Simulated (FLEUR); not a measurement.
# HgS (Fm-3m) in FLEUR: notebook

One crystal, HgS, is run at these levels: PBE; tasks: single point.

All numbers are computed with FLEUR MaX-R8.1 (later development tree); they aren't measurements. Logs are shortened: lines on timing, memory, paths and dates and some standing lists are left out, and cuts for length are marked.

## Step 1: Starting point

The structure is cubic, space group Fm-3m (No. 225). The conventional cell has a = 5.582 Å, b = 5.582 Å, c = 5.582 Å, α = 90.00°, β = 90.00°, γ = 90.00°. Hg (site symmetry m-3m) is surrounded by 6 S at 2.79 Å. S (site symmetry m-3m) has 6 Hg at 2.79 Å as nearest neighbours.

Measurements of this composition are mostly on another form, of space group No. 152.

## Step 2: Single point, PBE

File inp.xml:

```xml
<?xml version="1.0" encoding="UTF-8" standalone="no"?>
<fleurInput fleurInputVersion="0.39">
   <comment>
      HgS                                                                                                 
   </comment>
   <calculationSetup>
      <cutoffs Kmax="4.41" Gmax="13.7" GmaxXC="13.7" numbands="0"/>
      <scfLoop itmax="60" minDistance="0.00001" maxIterBroyd="15" imix="Anderson" alpha="0.05" precondParam="0.0" spinf="2.0" sdNocoIR="T"/>
      <coreElectrons ctail="T" frcor="F" kcrel="0" coretail_lmax="0"/>
      <xcFunctional name="pbe" relativisticCorrections="F"/>
      <magnetism jspins="1"/>
      <soc l_soc="F" theta="0.0" phi="0.0" spav="F"/>
      <expertModes spex="0" secvar="F"/>
      <geometryOptimization l_f="T" forcealpha="1.0" forcemix="BFGS" epsdisp="0.0005" epsforce="0.0002"/>
      <ldaU l_linMix="F" mixParam="0.05" spinf="1.0"/>
   </calculationSetup>
   <cell>
      <bzIntegration valenceElectrons="26.0" mode="hist" fermiSmearingEnergy="0.00183747">
         <kPointListSelection listName="default-1"/>
         <!-- k-points included here -->
         <xi:include xmlns:xi="http://www.w3.org/2001/XInclude" href="kpts.xml"> </xi:include>
      </bzIntegration>
      <!-- symmetry operations included here -->
      <xi:include xmlns:xi="http://www.w3.org/2001/XInclude" href="sym.xml"> </xi:include>
      <bulkLattice scale="1.0">
         <bravaisMatrix>
            <row-1>    0.0000000000000000     5.2737815281193186     5.2737815281193186</row-1>
            <row-2>    5.2737815281193186     0.0000000000000000     5.2737815281193186</row-2>
            <row-3>    5.2737815281193186     5.2737815281193186     0.0000000000000000</row-3>
         </bravaisMatrix>
      </bulkLattice>
   </cell>
   <atomSpecies>
      <species name="Mercury (Hg)" element="Hg" atomicNumber="80">
         <mtSphere radius="2.52" gridPoints="859" logIncrement="0.016"/>
         <atomicCutoffs lmax="10" lnonsphr="8"/>
         <electronConfig flipSpins="F">
            <coreConfig>(1s1/2) (2s1/2) (2p1/2) (2p3/2) (3s1/2) (3p1/2) (3p3/2) (4s1/2) (3d3/2) (3d5/2) (4p1/2) (4p3/2) (4d3/2) (4d5/2) (4f5/2) (4f7/2)</coreConfig>
            <valenceConfig>(5s1/2) (5p1/2) (5p3/2) (6s1/2) (5d3/2) (5d5/2)</valenceConfig>
         </electronConfig>
         <energyParameters s="6" p="6" d="5" f="5"/>
         <lo type="SCLO" l="0" n="5" eDeriv="0"/>
         <lo type="SCLO" l="1" n="5" eDeriv="0"/>
         <lo type="SCLO" l="1" n="5" eDeriv="1"/>
         <lo type="SCLO" l="2" n="5" eDeriv="2"/>
         <lo type="SCLO" l="3" n="5" eDeriv="2"/>
      </species>
      <species name="Sulfur (S)" element="S" atomicNumber="16">
         <mtSphere radius="2.22" gridPoints="757" logIncrement="0.015"/>
         <atomicCutoffs lmax="9" lnonsphr="7"/>
         <electronConfig flipSpins="F">
            <coreConfig>(1s1/2) (2s1/2) (2p1/2) (2p3/2)</coreConfig>
            <valenceConfig>(3s1/2) (3p1/2) (3p3/2)</valenceConfig>
            <stateOccupation state="(3p1/2)" spinUp="0.666667" spinDown="0.666667"/>
            <stateOccupation state="(3p3/2)" spinUp="1.333333" spinDown="1.333333"/>
         </electronConfig>
         <energyParameters s="3" p="3" d="3" f="4"/>
         <lo type="SCLO" l="0" n="3" eDeriv="2"/>
         <lo type="SCLO" l="1" n="3" eDeriv="2"/>
         <lo type="SCLO" l="2" n="3" eDeriv="2"/>
         <lo type="SCLO" l="3" n="4" eDeriv="2"/>
      </species>
   </atomSpecies>
   <atomGroups>
      <atomGroup species="Mercury (Hg)">
         <relPos label="                   1">.0000000000 .0000000000 .0000000000</relPos>
         <force calculate="T" relaxXYZ="TTT"/>
      </atomGroup>
      <atomGroup species="Sulfur (S)">
         <relPos label="                   2">1.000/2.000 1.000/2.000 1.000/2.000</relPos>
         <force calculate="T" relaxXYZ="TTT"/>
      </atomGroup>
   </atomGroups>
   <output dos="F" band="F" slice="F">
      <checks vchk="F" cdinf="F"/>
      <bandDOS minEnergy="-.5*Htr" maxEnergy="0.5*Htr" sigma="0.015" storeEVData="T"/>
      <vacuumDOS vacdos="F" integ="F" star="F" nstars="0" locx1="0.0" locy1="0.0" locx2="0.0" locy2="0.0" nstm="0" tworkf="0.0"/>
      <unfoldingBand unfoldBand="F" supercellX="1" supercellY="1" supercellZ="1"/>
      <plotting iplot="0" polar="F">
         <plot TwoD="T" vec1="  1.0  0.0  0.0" vec2="  0.0  1.0  0.0" vec3="  0.0  0.0  1.0" zero="  0.0  0.0  0.0" file="plot"/>
      </plotting>
      <chargeDensitySlicing numkpt="0" minEigenval="0.0" maxEigenval="0.0" nnne="0" pallst="F"/>
      <specialOutput eonly="F"/>
      <moessbauerParams electricFieldGradient="T" isomerShift="T" coreHyperfine="T" valenceHyperfine="T"/>
      <magneticCircularDichroism mcd="F" energyLo="-10.0" energyUp="0.0"/>
   </output>
  <!-- We include the file relax.xml here to enable relaxations (see documentation) -->
  <xi:include xmlns:xi="http://www.w3.org/2001/XInclude" href="relax.xml"> <xi:fallback/> </xi:include>
</fleurInput>
```

File crystal.txt:

```
HgS
&input cartesian=F /
0.0000000000  2.7907650000  2.7907650000
2.7907650000  0.0000000000  2.7907650000
2.7907650000  2.7907650000  0.0000000000
1.8897261246
1.0 1.0 1.0

2
80 0.0000000000  0.0000000000  0.0000000000
16 0.5000000000  0.5000000000  0.5000000000

&kpt div1=8 div2=8 div3=8 gamma=T /
```

Potentials or basis: all-electron, FLAPW.

Run with:

```console
inpgen -f crystal.txt -profile fastHighL
# inp.xml edited to the form shown
fleur_MPI
```

Output:

```text
Welcome to FLEUR        (www.flapw.de)
      MaX-Release 8.1          (www.max-centre.eu)

 ========== k-point set info ==========
 Selected k-point list: default-1
 k-point list type: mesh
 8 x 8 x 8
 Number of k points: 29

 ------------Calculation Setup---------------------------
 Number of MPI-tasks      :            1
 Number of PE/node        :            1
 Number of OMP-threads    :            1
 Most efficient MPI parallelization for:
           1          29
 Additional eigenvalue parallelization possible
 Number of basis functions:          514
 Approximate size of matrices (H+S) per k-point:         0.004 GB
 --------------------------------------------------------
 Iteration:     1   Distance:      11.96596000 me/bohr^3
 Iteration:     2   Distance:      10.82729404 me/bohr^3
 Iteration:     3   Distance:       5.60650538 me/bohr^3
 Iteration:     4   Distance:       3.41336647 me/bohr^3
 Iteration:     5   Distance:       1.16900720 me/bohr^3
 Iteration:     6   Distance:       0.61101667 me/bohr^3
 Iteration:     7   Distance:       0.32586013 me/bohr^3
 Iteration:     8   Distance:       0.06552140 me/bohr^3
 Iteration:     9   Distance:       0.03429621 me/bohr^3
 Iteration:    10   Distance:       0.00438162 me/bohr^3
 Iteration:    11   Distance:       0.00148392 me/bohr^3
 Iteration:    12   Distance:       0.00061944 me/bohr^3
 Iteration:    13   Distance:       0.00012244 me/bohr^3
 Iteration:    14   Distance:       0.00012824 me/bohr^3
 Iteration:    15   Distance:       0.00003448 me/bohr^3
 Iteration:    16   Distance:       0.00002937 me/bohr^3
 Iteration:    17   Distance:       0.00001143 me/bohr^3
 Iteration:    18   Distance:       0.00000466 me/bohr^3

 ********************************************************************
 Run finished successfully
 Stop message:
   Structural relaxation: Done
 ********************************************************************
```

Wall time 71 s (1 thread of Arm Neoverse V1, shared host); peak memory 0.07 GiB.

Results:

```
Free energy                                           : -545888.5369 eV
Band gap on the k mesh                                : none (metal or under the smearing width)
Valence electrons inside the program's atomic spheres : Hg 18.17; S 4.46 (radii Hg 2.52, S 2.22 bohr)
```

Levels at points of the mesh, in eV from the Fermi level:
```csv
k point,band 11,band 12,band 13,band 14,band 15,band 16
"(0.00, 0.00, 0.00)",-1.24,-1.24,-1.24,-0.88,9.54,9.54
"(0.00, 0.00, 0.50)",-4.82,0.11,0.11,3.18,4.72,5.61
"(0.00, 0.50, 0.50)",-4.31,-2.45,-2.45,-1.63,6.70,8.96
```

Core levels (eV from the Fermi level):
```
atom                                                                                                                                                                                                                                     levels
1 Hg  1s1/2 -83045.7, 2s1/2 -14703.1, 2p1/2 -14104.0, 2p3/2 -12155.9, 3s1/2 -3486.0, 3p1/2 -3216.8, 3p3/2 -2785.2, 4s1/2 -763.7, 3d3/2 -2340.7, 3d5/2 -2248.3, 4p1/2 -648.4, 4p3/2 -544.2, 4d3/2 -356.0, 4d5/2 -336.5, 4f5/2 -94.4, 4f7/2 -90.2
 2 S                                                                                                                                                                                    1s1/2 -2399.3, 2s1/2 -205.3, 2p1/2 -151.0, 2p3/2 -149.7
```

Spin-orbit coupling is left out, which matters for the levels of Hg.

## Step 3: Single point, PBE (atoms moved at random, drawn with an rms of 0.05 Å)

Edit inp.xml of step 2 so:

```diff
@@ -34,3 +34,3 @@
       <species name="Mercury (Hg)" element="Hg" atomicNumber="80">
-         <mtSphere radius="2.52" gridPoints="859" logIncrement="0.016"/>
+         <mtSphere radius="2.52" gridPoints="839" logIncrement="0.016"/>
          <atomicCutoffs lmax="10" lnonsphr="8"/>
@@ -48,3 +48,3 @@
       <species name="Sulfur (S)" element="S" atomicNumber="16">
-         <mtSphere radius="2.22" gridPoints="757" logIncrement="0.015"/>
+         <mtSphere radius="2.22" gridPoints="741" logIncrement="0.016"/>
          <atomicCutoffs lmax="9" lnonsphr="7"/>
@@ -65,3 +65,3 @@
       <atomGroup species="Mercury (Hg)">
-         <relPos label="                   1">.0000000000 .0000000000 .0000000000</relPos>
+         <relPos label="                   1">-.0129160000 .0057010000 .0006570000</relPos>
          <force calculate="T" relaxXYZ="TTT"/>
@@ -69,3 +69,3 @@
       <atomGroup species="Sulfur (S)">
-         <relPos label="                   2">1.000/2.000 1.000/2.000 1.000/2.000</relPos>
+         <relPos label="                   2">-.4957900000 .4931330000 -.4962920000</relPos>
          <force calculate="T" relaxXYZ="TTT"/>
```

Edit crystal.txt of step 2 so:

```diff
@@ -9,4 +9,4 @@
 2
-80 0.0000000000  0.0000000000  0.0000000000
-16 0.5000000000  0.5000000000  0.5000000000
+80 -0.0129160000  0.0057010000  0.0006570000
+16 0.5042100000  0.4931330000  0.5037080000
```

Potentials or basis: all-electron, FLAPW.

Run with:

```console
inpgen -f crystal.txt -profile fastHighL
# inp.xml edited to the form shown
fleur_MPI
```

Wall time 24 min (1 thread of Arm Neoverse V1, shared host); peak memory 0.24 GiB.

The run converged. Its results:

```yaml
Free_energy: -545888.5338 eV
Largest_force: 0.097 eV/Å
Band_gap_on_the_k_mesh: none (metal or under the smearing width)
Valence_electrons_inside_the_program's_atomic_spheres: Hg 18.17; S 4.46 (radii Hg 2.52, S 2.22 bohr)
```

Forces in eV/Å, atoms in the order of the input:
```
Hg  -0.039  0.086  0.019
S    0.039 -0.086 -0.019
```

Levels at points of the mesh, in eV from the Fermi level:
```tsv
k point	band 9	band 10	band 11	band 12	band 13	band 14	band 15	band 16	band 17	band 18
(0.00, 0.00, 0.00)	-6.16	-6.15	-1.23	-1.23	-1.23	-0.87	9.49	9.51	9.54	10.81
(0.00, 0.00, 0.50)	-5.83	-5.83	-4.82	0.10	0.11	3.20	4.72	5.62	5.63	12.07
(0.00, 0.50, 0.00)	-5.83	-5.83	-4.82	0.10	0.11	3.19	4.73	5.62	5.62	12.07
(0.00, 0.50, 0.50)	-5.73	-5.16	-4.31	-2.45	-2.43	-1.60	6.68	8.97	10.53	10.54
(0.50, 0.00, 0.00)	-5.83	-5.83	-4.81	0.11	0.11	3.18	4.73	5.61	5.62	12.07
(0.50, 0.00, 0.50)	-5.73	-5.16	-4.32	-2.45	-2.44	-1.60	6.70	8.97	10.53	10.53
(0.50, 0.50, 0.00)	-5.73	-5.16	-4.31	-2.45	-2.44	-1.60	6.68	8.97	10.53	10.55
(0.50, 0.50, 0.50)	-5.83	-5.83	-4.82	0.10	0.11	3.19	4.73	5.62	5.63	12.07
```

Core levels (eV from the Fermi level):
| atom | levels |
| --- | --- |
| 1 Hg | 1s1/2 -83045.7, 2s1/2 -14703.1, 2p1/2 -14104.0, 2p3/2 -12155.9, 3s1/2 -3486.0, 3p1/2 -3216.8, 3p3/2 -2785.2, 4s1/2 -763.7, 3d3/2 -2340.7, 3d5/2 -2248.3, 4p1/2 -648.3, 4p3/2 -544.1, 4d3/2 -356.0, 4d5/2 -336.5, 4f5/2 -94.4, 4f7/2 -90.2 |
| 2 S | 1s1/2 -2399.3, 2s1/2 -205.3, 2p1/2 -151.0, 2p3/2 -149.7 |

The run has no spin-orbit coupling, so splittings on Hg are missing.
